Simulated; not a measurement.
## How far is PAW off for NaHg2?

```
Na Hg
1.0
     5.02900    0.00000    0.00000
    -2.51450    4.35524    0.00000
     0.00000    0.00000    3.23040
Na Hg
1 2
Direct
  0.00000 0.00000 0.00000
  0.33333 0.66667 0.50000
  0.66667 0.33333 0.50000
```

Atom numbers follow the list: Na1, Hg2, Hg3.

The cell is COD entry 2310236, as deposited and not checked against the literature; nothing was relaxed.

Spin–orbit coupling is left out, though it moves levels of the heavy atoms by tenths of an eV or more.

All numbers are computed: DFT, PBEsol, PAW with the program's default frozen-core files, scalar-relativistic; DFT, PBEsol, all-electron LAPW, scalar-relativistic.

For PAW: a Γ-centred 8×8×10 k mesh, Fermi–Dirac smearing of 0.05 eV, cutoff 420 eV, no spin polarisation; the PAW files were made with PBE, and the program remakes their frozen cores for this functional. LAPW targets a basis error of 1 meV/atom. The runs share mesh, smearing and spin set-up. Plane-wave (PAW) pressures include the program's estimate of the Pulay term.

Stress and pressure are positive in compression.

Levels count from the Fermi level.

PAW results:

```tsv
quantity	PAW
pressure (GPa)	-0.14
stress xx (GPa)	-0.02
stress zz (GPa)	-0.38
highest filled level at L (eV)	-0.422
lowest empty level at L (eV)	1.139
highest filled level at Γ (eV)	-0.079
lowest empty level at Γ (eV)	1.214
```

(1) What does all-electron LAPW give for the same quantities?

Answers

(1) 
```
                      quantity    LAPW
                pressure (GPa)   -0.14
               stress xx (GPa)   -0.02
               stress zz (GPa)   -0.39
highest filled level at L (eV)  -0.422
  lowest empty level at L (eV)   1.139
highest filled level at Γ (eV)  -0.079
  lowest empty level at Γ (eV)   1.214
```

Timing: of two timed runs behind this (inputs of 3 atoms), the shorter took 25 s of wall time and the longer 2 min, on one thread of Arm Neoverse V1. Launch command: `dft run input.yaml --threads 1 --pin off --max-ram 4096MiB --backend cpu --events-out ev --progress --plain --runs-dir out`. The hosts were shared, and the program was a development build.
